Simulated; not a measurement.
# What DFT gives for CsGeI3

```
I Cs Ge
1.0
     4.20657    2.42866    3.55985
    -4.20657    2.42866    3.55985
     0.00000   -4.85733    3.55985
I Cs Ge
3 1 1
Direct
  0.50693 0.99874 0.50693
  0.50693 0.50693 0.99874
  0.99874 0.50693 0.50693
  0.01000 0.01000 0.01000
  0.53943 0.53943 0.53943
```

Level: r2SCAN, no spin polarisation; 500 eV; 4×4×4 Γ-centred mesh; gaussian occupations (width 0.0378 eV); the program, fixed geometry.

**Electronic structure.** The gap is 1.01 eV, direct at the points sampled.
**Band edges.** Within 0.7 eV of the edges, the states project mainly on I p (64 %) and Ge s (24 %) below the gap and on Ge p (70 %) and I p (15 %) above it.
**Forces.** The largest is on Ge5: 0.23 eV/Å, components (0.00, 0.00, 0.23). It makes 60° with the line to a nearest neighbour, I1 at 2.77 Å.
**Charges.** Bader charges in e: Cs +0.87, Ge +0.73, I -0.53. In the mean Cs gives up most and I takes most.
**Formation energy.** -0.93 eV an atom against the elements' usual phases (free molecules for gases, crystals otherwise, with no correction for O₂ or N₂), so it is bound against them; other compounds may still compete. Relaxing would lower it.

Origin: a database entry at a rescaled volume. Caveats: no spin-orbit coupling, which can shift this gap by tenths of an eV.

Run time: the run behind this (5 atoms in its input) took 2.2 min on one thread (processor not recorded). The program was a development build.
